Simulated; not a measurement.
# Na3N: how settings move the results

One table from this session's results is given with a row withheld; the runs are named, their logs left out.

Computed with an electronic-structure code (DFT PBEsol, scalar-relativistic, plane waves, PAW, unless a step's input says otherwise).

## The starting structure

Symmetry: Pm-3m, No. 221, cubic system. The conventional cell has a = 4.725 Å, b = 4.725 Å, c = 4.725 Å, α = 90.00°, β = 90.00°, γ = 90.00°. Around Na (site symmetry 4/mmm) lie 2 N at 2.36 Å. N (site symmetry m-3m) is surrounded by 6 Na at 2.36 Å.

As a file:

```
Na N
1.0
     4.72500    0.00000    0.00000
     0.00000    4.72500    0.00000
     0.00000    0.00000    4.72500
Na N
3 1
Cartesian
  2.3625 0.0000 0.0000
  0.0000 2.3625 0.0000
  0.0000 0.0000 2.3625
  0.0000 0.0000 0.0000
```

The structure comes from the Crystallography Open Database; it is used as listed.

Set-up of the first run:

Contents of input.yaml:

```yaml
crystal:
  lattice:
    - [4.725, 0.0, 0.0]
    - [0.0, 4.725, 0.0]
    - [0.0, 0.0, 4.725]
  atoms:
    - { symbol: Na, position: [0.5, 0.0, 0.0] }
    - { symbol: Na, position: [0.0, 0.5, 0.0] }
    - { symbol: Na, position: [0.0, 0.0, 0.5] }
    - { symbol: "N", position: [0.0, 0.0, 0.0] }
basis:
  ecutwfc: 420
kpoints:
  mp_grid: { grid: [4, 4, 4] }
hamiltonian:
  xc: pbesol
scf:
  occupations: { method: gaussian, width: 0.1 }
output:
  forces: true
  stress: true
  eigenvalues: true
```

Among the steps run: Quick check of gap, pressure and forces; Base run on a denser mesh; Plane-wave cutoff set to 250 eV; Plane-wave cutoff set to 300 eV; Plane-wave cutoff: 350 eV; Plane-wave cutoff set to 500 eV.

One table of the session follows, with a row left open; its other results are not shown here.

It belongs to the step «What the plane-wave cutoff changes». 

```
cutoff (eV)  ΔE (meV/atom)  pressure (GPa)
        250            566           -0.22
        300              ?               ?
        350           17.4           -0.35
        420           1.47           -0.36
        500           0.00           -0.36
```

**Question.** Estimate the row for cutoff (eV) = 300.

Worked estimate for «ΔE (meV/atom)». A straight line through the neighbours (250, 566) and (350, 17.4) gives 566 + (17.4 − 566) × (300 − 250) / (350 − 250) = 292; a parabola fitted to 3 rows on both sides gives 214.

As computed: ΔE (meV/atom): 101; pressure (GPa): -0.30. In «ΔE (meV/atom)» the line misses by +191 and the parabola by +113.

Caveats from the session: The energy still moves by 1.47 meV/atom between the last two values of the plane-wave cutoff, so 1 meV/atom is not shown to be reached. Spin polarisation is off in the runs that give these values; a magnetic solution could lie lower. Warnings in the runs' records: cutoff below recommended.

Cost: 7 of the runs behind this (PBEsol single point; inputs of 4 atoms) took 0.42 to 4.4 s of wall time each (median 1.1 s), on 2 threads (processor not recorded). The program was a development build.
